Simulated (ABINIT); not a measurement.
The system is PbI2.

```
CELL_PARAMETERS angstrom
4.55500 0.00000 0.00000
-2.27750 3.94475 0.00000
0.00000 0.00000 6.97700
ATOMIC_POSITIONS crystal
Pb 0.00000 0.00000 0.00000
I 0.66667 0.33333 0.73500
I 0.33333 0.66667 0.26500
```

Base run:

- Program: ABINIT 10.8.3 (patched build)
- Functional: PBEsol
- Potentials or basis: PseudoDojo NC SR PBEsol v0.4.1 standard
- Cutoff: 952 eV
- k mesh: 7 × 7 × 4
- Occupations: fermi-dirac, width 0.05 eV
- Spin: no spin polarisation

Its results: band gap on the k mesh 2.12 eV, direct; pressure 0.1 GPa; largest force 0.017 eV/Å.

Problem. The run is repeated on the same cell with these changes: functional from PBEsol to LDA; potentials or basis from PseudoDojo NC SR PBEsol v0.4.1 standard to JTH PAW LDA v2.0; cutoff from 952 eV to 599 eV. What comes out?

Solution. Band gap on the k mesh 2.04 eV, direct; pressure -1.0 GPa; largest force 0.065 eV/Å.

Caveats: spin-orbit coupling is left out, which as a rule narrows the gap of such compounds by several tenths of an eV; an odd mesh through Γ misses points on the zone boundary, where band edges often lie (some runs); this functional lacks dispersion, which binds the layers, so the pressure and a relaxed spacing across them are unreliable (some runs).

Wall time of the runs with 3 atoms in the input: PBEsol single point, 68 s; LDA band structure, 90 s. They ran on 4 MPI ranks of Intel Xeon Platinum 8259CL (Skylake/Cascade Lake). Launch command: `mpirun --bind-to none -np 4 abinit run.abi > log 2>&1`. The times give a sense of scale, and aren't a controlled comparison. The hosts were shared with other jobs.
